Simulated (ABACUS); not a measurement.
Mn3ZnN:

```
Zn Mn N
1.0
     3.90200    0.00000    0.00000
     0.00000    3.90200    0.00000
     0.00000    0.00000    3.90200
Zn Mn N
1 3 1
Cartesian
  0.0000 0.0000 0.0000
  1.9510 1.9510 0.0000
  1.9510 0.0000 1.9510
  0.0000 1.9510 1.9510
  1.9510 1.9510 1.9510
```

```yaml
Program: ABACUS 3.10.1
Task: single point
Functional: PBE
Potentials_or_basis: PseudoDojo NC SR 0.4.1 PBE standard
Cutoff: 1320 eV
Density_cutoff: 5279 eV
Basis: plane waves
k_mesh: 7 × 7 × 7
Occupations: fermi-dirac, width 0.05 eV
Spin: collinear spin, ferromagnetic start
Starting_moments: "[0.0, 4.0, 4.0, 4.0, 0.0] μB"
```

On this cell: largest force zero by symmetry; net moment 8.60 μB per cell; band gap on the k mesh none (metal or under the smearing width).

The same run follows on a disturbed copy (atoms moved at random, drawn with an rms of 0.05 Å):

```
CELL_PARAMETERS angstrom
3.90200 0.00000 0.00000
0.00000 3.90200 0.00000
0.00000 0.00000 3.90200
ATOMIC_POSITIONS crystal
Zn 0.99681 0.00316 0.01310
Mn 0.49174 0.50193 0.00227
Mn 0.50519 0.99674 0.50450
Mn 0.00700 0.50063 0.49353
N 0.50057 0.50057 0.50368
```

Task: What changes?

Result: The energy (extrapolated to zero smearing) moves by +5.5 meV/atom; largest force 0.672 eV/Å; net moment 8.58 μB per cell; band gap on the k mesh none (metal or under the smearing width).

Forces in eV/Å, atoms in the order of the input:
```
Zn   0.053 -0.045 -0.237
Mn   0.303 -0.068  0.002
Mn  -0.099  0.348 -0.039
Mn  -0.606 -0.029  0.290
N    0.349 -0.206 -0.016
```

Caveats: only a ferromagnetic start was run, and an antiferromagnetic order may lie lower in energy.

Run times: of two timed runs behind this (PBE single point; inputs of 5 atoms), the shorter took 27 s of wall time and the longer 4.3 min, on 4 MPI ranks of AMD EPYC 9R45 (Zen 5). Launch command: `OMP_NUM_THREADS=1 mpirun -np 4 abacus > log`. The hosts were shared with other jobs.
